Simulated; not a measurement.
# How settings move the G0W0 gap of Na2Te (Fm-3m)

Na2Te (started from an entry of an open crystallographic database), relaxed with r2SCAN; one-shot G0W0 without spin-orbit coupling. The values are computed, spin-unpolarised, and not measurements.

```cif
data_structure
_symmetry_space_group_name_H-M 'Fm-3m'
_symmetry_Int_Tables_number 225
_cell_length_a 7.2782
_cell_length_b 7.2782
_cell_length_c 7.2782
_cell_angle_alpha 90.000
_cell_angle_beta 90.000
_cell_angle_gamma 90.000
_cell_volume 385.53
loop_
_atom_site_label
_atom_site_type_symbol
_atom_site_symmetry_multiplicity
_atom_site_Wyckoff_symbol
_atom_site_fract_x
_atom_site_fract_y
_atom_site_fract_z
_atom_site_occupancy
Na1 Na 8 c 0.25000 0.75000 0.75000 1
Te1 Te 4 a 0.00000 0.00000 0.00000 1
```

Gaps are read over the mesh points alone. G0W0 values are finite-basis, finite-mesh values.
```
 start       potentials      frequency model   mesh  empty bands  screening cutoff (eV)  Kohn-Sham gap (eV)  G0W0 gap (eV)
r2SCAN              PAW  contour deformation  4×4×4          218                    100                2.67           3.75
r2SCAN              PAW  contour deformation  4×4×4          528                    180                2.67           3.82
r2SCAN              PAW  contour deformation  4×4×4         1025                    260                2.67           3.84
 HSE06              PAW  contour deformation  4×4×4          528                    180                2.89           3.93
   PBE              PAW  contour deformation  4×4×4          528                    180                2.09           3.45
  PBE0              PAW  contour deformation  4×4×4          528                    180                3.53           4.17
r2SCAN              PAW     Godby-Needs pole  4×4×4          528                    180                2.67           3.84
r2SCAN              PAW  contour deformation  6×6×6          156                     80                2.67           3.71
r2SCAN  norm-conserving  contour deformation  4×4×4          528                    180                2.67           3.82
```

G0W0 moves the gap on the mesh from 2.67 eV (r2SCAN) to 3.84 eV (direct at Γ). Renormalisation factors Z lie between 0.76 and 0.82.

Raising bands and cutoff together moves the gap by +0.07 eV (100 to 180 eV), then +0.02 eV (180 to 260 eV); the last step is small, which bounds nothing strictly. Starting from HSE06 (2.89 eV against r2SCAN's 2.67 eV) gives 3.93 eV, +0.11 eV from G0W0@r2SCAN at the same screening cutoff. Starting from PBE (2.09 eV against r2SCAN's 2.67 eV) gives 3.45 eV, -0.37 eV from G0W0@r2SCAN at the same screening cutoff. Starting from PBE0 (3.53 eV against r2SCAN's 2.67 eV) gives 4.17 eV, +0.35 eV from G0W0@r2SCAN at the same screening cutoff. The Godby-Needs plasmon pole differs from contour deformation by +0.02 eV. Norm-conserving potentials (wave cutoff 1250 eV against 500 eV) shift the quasiparticle gap by 0.00 eV and the r2SCAN gap by 0.00 eV. r2SCAN runs take a wave cutoff of 500 eV.

Timing: 9 timed runs behind this (inputs of 3 atoms) took 5.1 to 64 s of wall time each (median 24 s), on one NVIDIA H100 GPU, with 2 threads of AMD EPYC 7R13 (Zen 3). The hosts were shared, and the program was a development build.
